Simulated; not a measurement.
# Two states of Cr2FeO4

```
CELL_PARAMETERS angstrom
0.00000 4.23880 4.23880
4.23880 0.00000 4.23880
4.23880 4.23880 0.00000
ATOMIC_POSITIONS crystal
Fe 0.12500 0.12500 0.12500
Fe 0.87500 0.87500 0.87500
Cr 0.50000 0.50000 0.50000
Cr 0.00000 0.50000 0.50000
Cr 0.50000 0.50000 0.00000
Cr 0.50000 0.00000 0.50000
O 0.26265 0.26265 0.26265
O 0.28795 0.73735 0.73735
O 0.26265 0.26265 0.71205
O 0.73735 0.28795 0.73735
O 0.71205 0.26265 0.26265
O 0.73735 0.73735 0.73735
O 0.26265 0.71205 0.26265
O 0.73735 0.73735 0.28795
```

The numbers come from plane-wave PAW DFT: PBE, with U_eff = 4.19 eV on Cr d, U_eff = 4.17 eV on Fe d (all-electron-ortho-atomic projectors), 420 eV, 5×5×5 Γ-centred k points, cold occupations (width 0.0425 eV). Nothing was relaxed.

State A: Fe1 up, Fe2 up, Cr3 up, Cr4 down, Cr5 down, Cr6 down (collinear spin). State B: Fe1 down, Fe2 down, Cr3 up, Cr4 up, Cr5 up, Cr6 up (collinear spin).

Which state is lower, and how do they differ?

State B is lower by 2.1 meV an atom at zero smearing.

```tsv
state	free energy (meV/atom)	largest moment in a small sphere (μB)	net moment (μB/cell)	gap on mesh (eV)	pressure (GPa)	largest force (eV/Å)
A	2.1	3.32	2.00	2.37	2.0	0.14
B	0.0	3.31	4.00	2.31	1.9	0.14
```

Origin: a database entry at a rescaled volume. Caveats: gaps of Fe, Co and Ni magnets come out low on these datasets; an odd or shifted mesh can miss the band edges, so this level's true gap may be smaller.

Run times: of two timed runs behind this (inputs of 14 atoms), the shorter took 4.9 min of wall time and the longer 5.4 min, on 2 threads of Arm Neoverse V1. Launch command: `dft run input.yaml --threads 2 --pin off --max-ram 5120MiB --backend cpu --events-out ev --progress --plain --runs-dir out`. The hosts were shared, so the times are rough. The program was a development build.
